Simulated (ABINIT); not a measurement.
# Cu3Pt in ABINIT: the effect of potentials

The system is Cu3Pt.

```
Pt Cu
1.0
     3.71000    0.00000    0.00000
     0.00000    3.71000    0.00000
     0.00000    0.00000    3.71000
Pt Cu
1 3
Direct
  0.00000 0.00000 0.00000
  0.50000 0.50000 0.00000
  0.50000 0.00000 0.50000
  0.00000 0.50000 0.50000
```

Alike in all runs:

- Program: ABINIT 10.8.3 (patched build)
- Task: single point
- Functional: PBEsol
- k mesh: 7 × 7 × 7
- Occupations: fermi-dirac, width 0.05 eV
- Spin: no spin polarisation

| potentials | cutoff | pressure (GPa) |
| --- | --- | --- |
| PseudoDojo NC SR PBEsol v0.4.1 standard | 1252 eV | -6.4 |
| PseudoDojo NC SR PBEsol v0.4 stringent | 1415 eV | -6.4 |
| JTH PAW PBE v2.0 | 707 eV | ? |

What does the run with potentials JTH PAW PBE v2.0 give?

Pressure -5.6 GPa.

Caveats: the PAW data sets were made with another functional, which shifts forces and pressure a little (some runs).

The runs don't all hold the same shells in valence.

Time and hardware: 3 timed runs behind this (PBEsol single point; inputs of 4 atoms) took 2.5 to 4.1 min of wall time each, on one thread of Intel Xeon 6975P-C (Granite Rapids). Launch command: `abinit run.abi > log 2>&1`. The hosts were shared with other jobs.
